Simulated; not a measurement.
# NbRh (P4/mmm): further runs, part 2 of 2

The steps go on from the part before.

**4. Single point, PBE**

File input.yaml:

```yaml
crystal:
  lattice:
    - [2.842, 0.0, 0.0]
    - [0.0, 2.842, 0.0]
    - [0.0, 0.0, 3.809]
  atoms:
    - { symbol: Rh, position: [0.5, 0.5, 0.5] }
    - { symbol: Nb, position: [0.0, 0.0, 0.0] }
hamiltonian:
  xc: pbe
  pseudopotentials: { kind: paw }
kpoints:
  mp_grid: { grid: [9, 9, 7] }
scf:
  occupations: { method: gaussian, width: 0.028 }
output:
  forces: true
  stress: true
  eigenvalues: true
  write_density: true
  write_potential: true
  elf: true
  volumetric_format: npy
```

Potentials or basis: built-in PAW.

On the command line:

```
> dft run input.yaml --threads 2 --pin off --max-ram 5632MiB --backend cpu --events-out ev --progress --plain --runs-dir out
```

What it wrote:

```text
Warning: RAYON_NUM_THREADS=2 ignored (pool sized by the plan → 2); use --threads N
Engine: dft, aarch64-unknown-linux-gnu
Pseudopotentials: kind: paw
Pseudopotential: Rh, paw, valence charge 17, recommended cutoff 420 eV (normal), Rh.paw
Pseudopotential: Nb, paw, valence charge 13, recommended cutoff 420 eV (normal), Nb.paw
Functional definition: PBE
  parameter kappa = 0.804
  parameter beta = 0.06672455060314922
  exchange = pbe_x(kappa = kappa, mu = beta*pi^2/3)
  correlation = pbe_c(beta = beta)
Crystal: 2 atoms, lattice volume = 30.765 Å³
Basis set: ecut = 420 eV, 617 PW (Γ), exchange–correlation on 40×40×54 points (8 copies of the dense FFT grid, shifted against one another)
Bands: 19, of which v1, the nominal top of the filled ones, is band 15 counted from 1 (14 counted from 0)
Symmetry: 16 space group operations
Space group: P4/mmm (ITA 123), of the structure as read, at distance tolerance 3.1e-5 Å
k-points: 60 of 567
Non-local potential: Rh, projectors of the file, l = 0: 3, l = 1: 2, l = 2: 2, l = 3: 1
Non-local potential: Nb, projectors of the file, l = 0: 3, l = 1: 2, l = 2: 2, l = 3: 1
PAW form: soft (Blöchl's): semilocal exchange-correlation on the pseudo side does not see the compensation charge
PAW one-centre angular grid: Rh, 590 points (default); XC on 64 Gauss nodes
PAW one-centre angular grid: Nb, 590 points (default); XC on 64 Gauss nodes
Initial density: superposition of atomic densities (neutral atoms: chi_scale 0, normalization atom), corrected by the library's trained network
Initial wavefunctions: pseudopotential atomic-orbital guess
Functional: x = pbe(κ = 0.804, μ = 0.2195149727645171), c = pbe(β = 0.06672455060314922)
SCF iter   1: F=—  HF=-10956.001882 eV  |F-HF|=—  |Δ(HF+E_count)|=         —  Δρ=8.87e-3  dr2=3.59e-2  ethr=1.77e-3  ⟨swp⟩=5.0  Hψ=4732  notcnv=0
preconditioner: auto → none  [insulator: Δε(μ)=0.033 eV  Ē_g=5.300 eV  σ=0.028 eV  W_gap=0.60  n_scr=6 (ndim 8)  ℏωp=25.0 eV  f_vac=0.000  D(μ)=1.07/eV (n_scr^D=6)  ε∞_Penn≈23.3]
SCF iter   2: F=—  HF=-10955.999822 eV  |F-HF|=—  |Δ(HF+E_count)|=   2.06e-3  Δρ=2.79e-3  dr2=3.92e-3  ethr=1.20e-4  ⟨swp⟩=1.9  Hψ=1809  notcnv=0  defer=16
SCF iter   3: F=—  HF=-10955.999475 eV  |F-HF|=—  |Δ(HF+E_count)|=   3.48e-4  Δρ=8.81e-4  dr2=3.67e-4  ethr=1.31e-5  ⟨swp⟩=1.2  Hψ=1136  notcnv=0  defer=16
SCF iter   4: F=—  HF=-10955.999446 eV  |F-HF|=—  |Δ(HF+E_count)|=   2.92e-5  Δρ=1.14e-4  dr2=2.98e-6  ethr=1.22e-6  ⟨swp⟩=1.8  Hψ=1227  notcnv=0  defer=16
SCF iter   5: F=—  HF=-10955.999456 eV  |F-HF|=—  |Δ(HF+E_count)|=   1.03e-5  Δρ=2.40e-5  dr2=6.45e-8  ethr=9.94e-9  ⟨swp⟩=2.0  Hψ=1570  notcnv=0  defer=16
SCF iter   6: F=-10955.999456 eV  HF=-10955.999456 eV  |F-HF|=4.80e-10  |Δ(HF+E_count)|=   1.58e-8  Δρ=4.23e-6  dr2=2.32e-9  ethr=2.15e-10  ⟨swp⟩=5.7  Hψ=6681  notcnv=0
SCF 1 converged in 6 iterations: F = -10955.999456 eV  dr2 = 2.32e-9
SCF converged after 6 iterations
Free energy (F): -10955.999456 eV
Harris-Foulkes:  -10955.999456 eV  (|F-HF|=4.80e-10)
Internal energy: -10955.999389 eV  (E = F + TS)
E sigma→0 (E₀):  -10955.999423 eV
Entropy (-TS):   -0.000067 eV (-0.033 meV/atom)
Fermi energy:    20.656227 eV
--- Per-component energies (eV) ---
  E_band       = -148.631323
  E_kinetic    = 970.793484
  E_local      = -2367.838342  (includes V_loc(G=0)·N_el)
  E_nonlocal   = 473.320963
  E_hartree    = 823.684052
  E_xc         = -398.996470
  E_vxc        = -493.599695  (∫ρ·V_xc dr)
  E_paw        = -6660.158210  (= ΣΔE_a)
  E_vpaw       = -378.677210  (= ΣTr[D̂ρ^β])
  E_aug_tail   = 0.000870  (compensation charges beyond the density's cutoff)
  E_ewald      = -3796.805736
  E_smearing   = -0.000067  (= −TS)
  E_closure    = -0.000000  (closes the sum)
  Σ components = -10955.999456   (vs F -10955.999456, Δ=0.00e0)
--- Forces (eV/Å), atoms counted from 1 ---
  atom   1  Rh     0.00000000    -0.00000000     0.00000000
  atom   2  Nb    -0.00000000    -0.00000000     0.00000000
  max |Σ_I F_I| component: 5.38e-29 eV/Å
--- Stress (GPa, compression-positive) ---
        5.877110       0.000000       0.000000
        0.000000       5.877110       0.000000
        0.000000       0.000000       9.987273
  P = ⅓ Tr σ = 7.2472 GPa (72.472 kbar)
--- Band table (eV; the first three rows and the last of 60) ---
  k-point 0: bands = ["-57.8050", "-34.1657", "-25.7573", "-25.5720", "-25.5720", "-10.2459", "-9.7184", "-9.7184", "13.5977", "15.1689", "15.6494", "18.4040", "18.4040", "19.7340", "19.9591", "21.8783", "24.8352", "24.8352", "25.0783"]
  k-point 1: bands = ["-57.8049", "-34.1665", "-25.7549", "-25.5717", "-25.5717", "-10.2652", "-9.7197", "-9.7197", "13.8973", "15.3464", "15.7695", "18.5121", "18.5121", "19.4915", "19.9892", "21.5546", "24.3673", "24.3673", "24.4446"]
  k-point 2: bands = ["-57.8048", "-34.1685", "-25.7496", "-25.5711", "-25.5711", "-10.3083", "-9.7228", "-9.7228", "14.7149", "15.7988", "16.0996", "18.7950", "18.7950", "18.9020", "20.0592", "20.6074", "23.0743", "23.4293", "23.4293"]
  k-point 59: bands = ["-57.7686", "-33.9444", "-25.7675", "-25.7669", "-25.7139", "-10.5567", "-10.5560", "-10.1086", "16.5420", "16.9618", "17.2889", "17.4084", "18.8469", "18.9435", "19.6650", "21.2583", "23.4743", "26.1071", "29.1941"]
```

Wall time 1 s (2 threads of Arm Neoverse V2, shared host); peak memory 0.32 GiB.

Results:

* Free energy: -10955.9995 eV
* Pressure: 7.2 GPa
* Band gap on the k mesh: none (metal or under the smearing width)

**5. Relaxation of cell and atoms, revPBE**

File input.yaml:

```yaml
crystal:
  lattice:
    - [2.842, 0.0, 0.0]
    - [0.0, 2.842, 0.0]
    - [0.0, 0.0, 3.809]
  atoms:
    - { symbol: Rh, position: [0.5, 0.5, 0.5] }
    - { symbol: Nb, position: [0.0, 0.0, 0.0] }
hamiltonian:
  xc: revpbe
  pseudopotentials: { kind: paw }
kpoints:
  mp_grid: { grid: [9, 9, 7] }
scf:
  occupations: { method: fermi_dirac, width: 0.05 }
output:
  forces: true
  stress: true
  eigenvalues: true
relax:
  f_tol: 0.01
  max_steps: 40
  cell: { stress_tol: 0.05 }
```

Potentials or basis: built-in PAW.

On the command line:

```
> dft run input.yaml --threads 2 --pin off --max-ram 5632MiB --backend cpu --events-out ev --progress --plain --runs-dir out
```

What it wrote:

```text
Warning: RAYON_NUM_THREADS=2 ignored (pool sized by the plan → 2); use --threads N
Engine: dft, aarch64-unknown-linux-gnu
Pseudopotentials: kind: paw
Pseudopotential: Rh, paw, valence charge 17, recommended cutoff 420 eV (normal), Rh.paw
Pseudopotential: Nb, paw, valence charge 13, recommended cutoff 420 eV (normal), Nb.paw
Functional definition: revPBE
  parameter kappa = 1.245
  parameter beta = 0.06672455060314922
  exchange = pbe_x(kappa = kappa, mu = beta*pi^2/3)
  correlation = pbe_c(beta = beta)
Crystal: 2 atoms, lattice volume = 30.765 Å³
Basis set: ecut = 420 eV, 617 PW (Γ), exchange–correlation on 40×40×54 points (8 copies of the dense FFT grid, shifted against one another)
[... 104 lines left out ...]
--- Stress (GPa, compression-positive) ---
        0.000570       0.000000       0.000000
        0.000000       0.000570       0.000000
        0.000000       0.000000      -0.012365
  P = ⅓ Tr σ = -0.0037 GPa (-0.037 kbar)
--- Band table (eV; the first three rows and the last of 60) ---
  k-point 0: bands = ["-58.6688", "-35.2108", "-26.6150", "-26.4354", "-26.4354", "-11.2830", "-10.7871", "-10.7871", "12.8360", "14.5345", "15.0158", "17.6201", "17.6201", "18.7518", "19.1106", "20.7816", "23.6504", "23.6504", "23.8340"]
  k-point 1: bands = ["-58.6688", "-35.2114", "-26.6134", "-26.4352", "-26.4352", "-11.2977", "-10.7881", "-10.7881", "13.1170", "14.6920", "15.1275", "17.7207", "17.7207", "18.5350", "19.1363", "20.4666", "23.1394", "23.2359", "23.2359"]
  k-point 2: bands = ["-58.6687", "-35.2127", "-26.6095", "-26.4348", "-26.4348", "-11.3305", "-10.7903", "-10.7903", "13.8910", "15.0842", "15.4342", "17.9828", "17.9828", "18.0041", "19.1959", "19.5457", "21.8526", "22.3911", "22.3911"]
  k-point 59: bands = ["-58.6371", "-35.0145", "-26.6108", "-26.6103", "-26.5762", "-11.5499", "-11.5489", "-11.1466", "15.7945", "16.1982", "16.5034", "16.5926", "17.9965", "18.1120", "18.7631", "20.3108", "22.3591", "24.9141", "27.9242"]
--- Relaxed structure (4 steps of the walk, 3 accepted, 1 SCFs on fresh bases) ---
  F+E_penalty+E_count = -10966.25635745 eV   max|allowed force component| = 1.018e-28 eV/Å   (the final SCF, on the basis selected at the relaxed cell)
  cell:  # Å, volume = 32.0773 Å³
    - [2.8688857759588817, -1.746806714445235e-34, 0.0]
    - [-1.746806714445235e-34, 2.8688857759588817, 0.0]
    - [0.0, 0.0, 3.897360824290176]
  atoms:
    - { symbol: Rh, position: [0.5000000000000001, 0.5000000000000001, 0.5000000000000001] }
    - { symbol: Nb, position: [-3.441278324715494e-36, -6.434446986835036e-86, 0.0] }
```

It took 4.5 s on 2 threads of Arm Neoverse V2, shared host; peak memory 0.33 GiB.

Results:

- Free energy: -10966.2564 eV
- Relaxed volume: 16.04 Å³/atom
- Relaxed cell: a = 2.869 Å, b = 2.869 Å, c = 3.897 Å, α = 90.00°, β = 90.00°, γ = 90.00°
- Space group after relaxing (to 0.05 Å): P4/mmm (No. 123)
- Energy gained by relaxing: 21.1 meV/atom
- Ionic steps: 4
- Pressure after relaxing: 0.0 GPa
- Band gap on the k mesh: none (metal or under the smearing width)

The path:
| step | energy change (eV) | largest force (eV/Å) | volume (Å³) |
| --- | --- | --- | --- |
| 1 | 0.0000 | 0.0000 | 30.77 |
| 2 | -0.0415 | 0.0000 | 32.13 |
| 3 | -0.0416 | 0.0000 | 32.08 |
| 4 | -0.0422 | 0.0000 | 32.08 |

Final structure:
```yaml
crystal:
  lattice:
    - [2.86889, 0.00000, 0.00000]
    - [0.00000, 2.86889, 0.00000]
    - [0.00000, 0.00000, 3.89736]
  atoms:
    - { symbol: Rh, position: [0.50000, 0.50000, 0.50000] }
    - { symbol: Nb, position: [0.00000, 0.00000, 0.00000] }
```

Levels at points of the mesh, in eV from the Fermi level:
| k point | band 13 | band 14 | band 15 | band 16 | band 17 | band 18 |
| --- | --- | --- | --- | --- | --- | --- |
| (0.00, 0.00, 0.00) | -2.07 | -0.94 | -0.58 | 1.09 | 3.96 | 3.96 |

Caveat: the plane-wave basis is chosen anew once the cell has moved, so the energies of steps on either side of that aren't comparable; the PAW data sets come from PBE, with cores solved anew for the run's functional, which leaves a small shift of forces and pressure. Zero-point motion and thermal expansion aren't in these numbers.

**6. Relaxation of cell and atoms, BLYP**

Edit input.yaml of step 5 so:

```diff
@@ -9,3 +9,3 @@
 hamiltonian:
-  xc: revpbe
+  xc: blyp
   pseudopotentials: { kind: paw }
@@ -19,2 +19,6 @@
   eigenvalues: true
+  write_density: true
+  write_potential: true
+  elf: true
+  volumetric_format: npy
 relax:
```

Potentials or basis: built-in PAW.

On the command line:

```
> dft run input.yaml --threads 2 --pin off --max-ram 5632MiB --backend cpu --events-out ev --progress --plain --runs-dir out
```

Run time: 5.7 s. Hardware: 2 threads of Arm Neoverse V2, shared host; peak memory 0.34 GiB.

Results (log left out):

```yaml
Free_energy: -10983.0997 eV
Relaxed_volume: 16.55 Å³/atom
Relaxed_cell: a = 2.898 Å, b = 2.898 Å, c = 3.941 Å, α = 90.00°, β = 90.00°, γ = 90.00°
Space_group_after_relaxing_to_0.05_Å: P4/mmm (No. 123)
Energy_gained_by_relaxing: 60.5 meV/atom
Ionic_steps: 6
Pressure_after_relaxing: 0.0 GPa
Band_gap_on_the_k_mesh: none (metal or under the smearing width)
```

The path:
```
step  energy change (eV)  largest force (eV/Å)  volume (Å³)
   1              0.0000                0.0000        30.77
   2             -0.0781                0.0000        34.66
   3             -0.1192                0.0000        33.28
   4             -0.1200                0.0000        33.08
   5             -0.1200                0.0000        33.10
   6             -0.1210                0.0000        33.10
```

Final structure:
```
Rh Nb
1.0
     2.89820    0.00000    0.00000
     0.00000    2.89820    0.00000
     0.00000    0.00000    3.94061
Rh Nb
1 1
Direct
  0.50000 0.50000 0.50000
  0.00000 0.00000 0.00000
```

Levels at points of the mesh, in eV from the Fermi level:
```csv
k point,band 12,band 13,band 14,band 15,band 16,band 17,band 18,band 19
"(0.00, 0.00, 0.00)",-2.03,-2.03,-0.96,-0.62,0.97,3.70,3.70,3.96
```

Caveat: the plane-wave basis is chosen anew once the cell has moved, so the energies of steps on either side of that aren't comparable; the PAW data sets come from PBE, with cores solved anew for the run's functional, which leaves a small shift of forces and pressure. BLYP gives volumes clearly too large for solids.

**7. The runs side by side**

| task | level | cell | smearing | gap on the mesh (eV) | pressure (GPa) | relaxed volume (Å³/atom) |
| --- | --- | --- | --- | --- | --- | --- |
| relaxation of cell and atoms | BLYP+D4 | relaxed | fermi-dirac 0.05 eV | none | 0.0 | 15.76 |
| single point | PBE | as given | gaussian 0.027 eV | none | 7.2 | - |
| single point | PBE | as given | gaussian 0.028 eV | none | 7.2 | - |
| relaxation of cell and atoms | revPBE | relaxed | fermi-dirac 0.05 eV | none | 0.0 | 16.04 |
| relaxation of cell and atoms | BLYP | relaxed | fermi-dirac 0.05 eV | none | 0.0 | 16.55 |

Alike in all rows: potentials or basis built-in PAW; no spin polarisation; k mesh 9 × 9 × 7; cutoff (eV) 420.

Caveats: the plane-wave basis is chosen anew once the cell has moved, so the energies of steps on either side of that aren't comparable (some runs); the PAW data sets come from PBE, with cores solved anew for the run's functional, which leaves a small shift of forces and pressure (some runs); pairwise dispersion overbinds metals, which lowers pressure and volume (some runs).

Absolute energies hang on the potentials; compare differences alone.
